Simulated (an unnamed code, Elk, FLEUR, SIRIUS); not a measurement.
**Fitting the PBEsol energy curve of LaSb**

The structure is cubic, space group Fm-3m (No. 225). The conventional cell has a = 6.490 Å, b = 6.490 Å, c = 6.490 Å, α = 90.00°, β = 90.00°, γ = 90.00°. La (site symmetry m-3m) has 6 Sb at 3.25 Å as nearest neighbours. Sb (site symmetry m-3m) has 6 La at 3.25 Å as nearest neighbours.

The cell was scaled at fixed shape and fractions and run with FLEUR, all-electron, FLAPW; PBEsol, k mesh 7 × 7 × 7 on the cell of 2 atoms, fermi-dirac occupations of 0.05 eV, no spin polarisation, no spin-orbit coupling. Energies are those that the program minimises, any entropy of the smearing included. For a metal such a mesh isn't converged to the digits shown.

```tsv
V (Å³/atom)	energy over the lowest row (meV/atom)
32.1197	12.89
32.8031	3.61
33.4865	0.00
34.1699	1.49
34.8533	7.56
35.5367	?
36.2201	31.69
```

Task: Fit the third-order Birch-Murnaghan form, give V0, B0 and B′, and predict the energy left open.

Result: With y = (V0/V)^(2/3), E = E0 + (9 V0 B0/16) [(y - 1)³ B′ + (y - 1)² (6 - 4y)]. Least squares through the rows shown give V0 = 33.6183 Å³/atom, E0 = -0.09 meV, B0 = 57.55 GPa (1 eV/Å³ = 160.218 GPa) and B′ = 4.19, with a largest miss of 0.00 meV. At V = 35.5367 the form with these constants gives 17.77 meV; the run gave 17.77 meV an atom. Other set-ups at this level, from all their volumes (Å³/atom, GPa): Elk, all-electron APW+lo, large basis: V0 33.615, B0 57.55; the unnamed code, all-electron LAPW, scalar-relativistic: V0 33.611, B0 57.58; SIRIUS, all-electron FP-LAPW, apw+lo standard: V0 33.608, B0 57.86.

Wall-clock times with 2 atoms in the input, where recorded: PBEsol equation of state in the unnamed code, 27 s on 2 threads of Arm Neoverse V2. The hosts were shared, and the unnamed code was a development build.
